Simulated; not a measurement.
Al₄C₃ — ²⁷Al nuclear quadrupole resonance

Cell: a structure deposited in the COD, ions relaxed with r2SCAN at fixed cell.

Space group R-3m:H (No. 166); a = 3.3290, c = 24.9800 Å, γ = 120.00°.

| site | Wyckoff | site symmetry | x | y | z |
| --- | --- | --- | --- | --- | --- |
| Al1 | 6c | 3m | 0.0000 | 0.0000 | 0.1301 |
| Al3 | 6c | 3m | 0.0000 | 0.0000 | 0.2935 |
| C5 | 6c | 3m | 0.0000 | 0.0000 | 0.2168 |
| C7 | 3a | -3m | 0.0000 | 0.0000 | 0.0000 |

One atom of each set is listed; the run and its k-mesh use a cell of 7 atoms with edges of 8.55, 8.55, 8.55 Å.

All values are calculated (DFT, r2SCAN, plane waves and PAW, scalar-relativistic, 500 eV cutoff, Γ-centred 11×11×11 k-points, Fermi–Dirac smearing 0.01 eV), not measured.

²⁷Al: I = 5/2, Q = 146.6 mb (year-2017 value). Static lattice, zero field.

Question: At which frequencies do the ²⁷Al NQR lines lie?

Answer: For I = 5/2 and η = 0 the lines are 3|C_Q|/20 and twice that; η pulls their ratio below 2.

```tsv
site	atoms	V_zz (10²¹ V/m²)	C_Q (MHz)	η	line frequencies (MHz)
Al1	2	4.63	16.4	0.00	2.46, 4.92
Al3	2	-4.00	-14.2	0.00	2.13, 4.26
```

An axis of threefold or higher order runs through Al1 and Al3, so V_zz lies along it and η is zero.

With these PAW files V_zz is typically within 2 to 3 % of all-electron values, but misses above 10 % occur on Al.

The relaxation (5 steps) took 1.8 min of wall time (1.8 min of CPU time) and 0.77 GiB at its peak, on 1 thread of Arm Neoverse V2 (aarch64; 8 cores open to the job, memory cap 3.0 GiB, no GPU), a shared host with a load of 0.3 a core.
